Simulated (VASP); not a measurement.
**CaF2: single point with r2SCAN**

Crystal: CaF2.

```xyz
3
Lattice="0.0000 2.7313 2.7313 2.7313 0.0000 2.7313 2.7313 2.7313 0.0000" Properties=species:S:1:pos:R:3 pbc="T T T"
Ca    0.0000    0.0000    0.0000
F     1.5156    1.3656    1.3656
F     4.2469    4.0969    4.0969
```

The cell isn't the ideal one: all F atoms moved +0.150 Å, as atom 2 along Cartesian [1 0 0].

```
Program             : VASP 6.6.1
Task                : single point
Functional          : r2SCAN
Potentials or basis : VASP PAW PBE potentials, release 64 (Ca_sv, F)
Cutoff              : 520 eV
k mesh              : 8 × 8 × 8
Occupations         : gaussian, width 0.05 eV
Spin                : no spin polarisation
```

```json
{
  "Pressure": "0.4 GPa",
  "Largest force": "0.779 eV/Å",
  "Band gap on the k mesh": "7.90 eV, indirect (least direct gap 8.20 eV)"
}
```

Forces in eV/Å, atoms in the order of the input:
```
Ca   0.779  0.000  0.000
F   -0.389  0.000  0.000
F   -0.389  0.000  0.000
```

Stress tensor (GPa, compression positive):
```
0.03 0.00 0.00
0.00 0.65 0.00
0.00 0.00 0.65
```

Levels at points of the mesh, in eV from the valence-band top:
```tsv
k point	band 10	band 11	band 12	band 13	band 14	band 15
(0.00, 0.00, 0.00)	-0.32	-0.30	-0.30	7.90	10.00	10.11
(0.50, 0.00, 0.00)	-1.23	-0.88	-0.87	10.16	10.22	10.49
(0.50, 0.50, 0.00)	-0.48	-0.36	0.00	8.75	10.40	10.92
(0.00, 0.50, 0.50)	-0.39	-0.39	-0.04	8.78	10.54	10.92
```

It took 87 s on 1 thread of Intel(R) Xeon(R) 6975P-C (Granite Rapids), on a shared host, peak memory 0.19 GiB.

Caveat: the PAW data sets were made with another functional, which shifts forces and pressure a little. A k mesh can miss the band edges.
